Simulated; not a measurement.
**K2PbS2O8, one structure, two calculations**

Cell: a computed structure from the Materials Project (it need not be an observed phase).

Space group R-3m:H (No. 166); a = 5.5934, c = 21.2514 Å, γ = 120.00°.

```
site  Wyckoff  site symmetry       x       y       z
   K       6c             3m  0.0000  0.0000  0.7963
  Pb       3a            -3m  0.0000  0.0000  0.0000
   S       6c             3m  0.0000  0.0000  0.5991
  O6      18h             .m  0.1458  0.2917  0.5749
 O11       6c             3m  0.0000  0.0000  0.3313
```

One atom of each set is listed; the run and its k-mesh use a cell of 13 atoms with edges of 7.79, 7.79, 7.79 Å.

First run. Method: Kohn–Sham DFT, PBE, plane waves and PAW, scalar-relativistic, 420 eV cutoff, Γ-centred 5×5×5 k-points, Fermi–Dirac smearing 0.02 eV.

```tsv
site	V_zz (10²¹ V/m²)	η
K	-0.22	0.00
Pb	-15.29	0.00
S	-0.80	0.00
O6	13.35	0.10
O11	13.05	0.00
```

Second run. The same atoms and settings, except that spin–orbit coupling is included (fully relativistic PAW files).

**Question.** Given the first result, estimate the second.

**Answer.** 

| site | V_zz | η | change of V_zz |
| --- | --- | --- | --- |
| K | -0.23 | 0.00 | -0.01 |
| Pb | -16.23 | 0.00 | -0.94 |
| S | -0.83 | 0.00 | -0.03 |
| O6 | 13.32 | 0.12 | -0.03 |
| O11 | 13.08 | 0.00 | +0.03 |

The largest change of V_zz is on Pb, from -15.29 to -16.23. In per cent, |V_zz| changes by +6 on Pb, +4 on S, 0 on O (all sites that start above 0.5).

Cost: of two timed runs behind this (inputs of 13 atoms), the shorter took 24 s of wall time and the longer 3.9 min, on one thread of Arm Neoverse V1. Launch command: `dft run input.yaml --threads 1 --pin off --max-ram 2560MiB --backend cpu --events-out ev --progress --plain --runs-dir out`. The hosts were shared, and the program was a development build.
